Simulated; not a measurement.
CuCl: the gap under strain

CuCl, P6_3mc, a = 3.818 Å, c = 6.324 Å. This isn't the usual stable structure of the compound. The program: PBE, PAW, 420 eV, Γ-centred 12×12×6 mesh on 4 atoms, Gaussian smearing 0.02 eV; no spin polarisation. Series: biaxial strain in the a-b plane, c and atoms relaxed; x is the strain in per cent. The gap is sought over the whole zone.

| x (%) | gap y (eV) |
| --- | --- |
| -4.5 | 0.712 |
| -3.0 | 0.653 |
| -1.5 | 0.600 |
| 0.0 | 0.559 |
| 1.5 | ? |
| 3.0 | 0.500 |
| 4.5 | 0.472 |

Fit y = E0 + c1 x + c2 x² to the other rows, give the deformation potential for this strain, and predict the missing gap.

Least squares on the rows shown. y = 0.5593 − 0.02625 x + 0.001656 x². The deformation potential is 100 c1 = -2.62 eV per unit strain. With a term in x³ added, the coefficient of x becomes -0.02436, 7 % less, which shows how far this figure hangs on the form. At x = 1.5 the fit asked for gives 0.524 eV. The run gave 0.529 eV, so the fit is 0.005 eV too low, a small miss on the scale of the series.

Semilocal functionals give gaps under the measured ones; changes of the gap mostly carry over better.

Cost: 14 of the runs behind this (inputs of 4 atoms) took 14 s to 2.3 min of wall time each (median 24 s), on one thread of Arm Neoverse V2 (where recorded). Of these: PBE single point, 14 s; PBE cell relaxation (6 runs), 84 s to 2.3 min each. This isn't a like-for-like benchmark. Some hosts were shared with other jobs. The program was a development build.
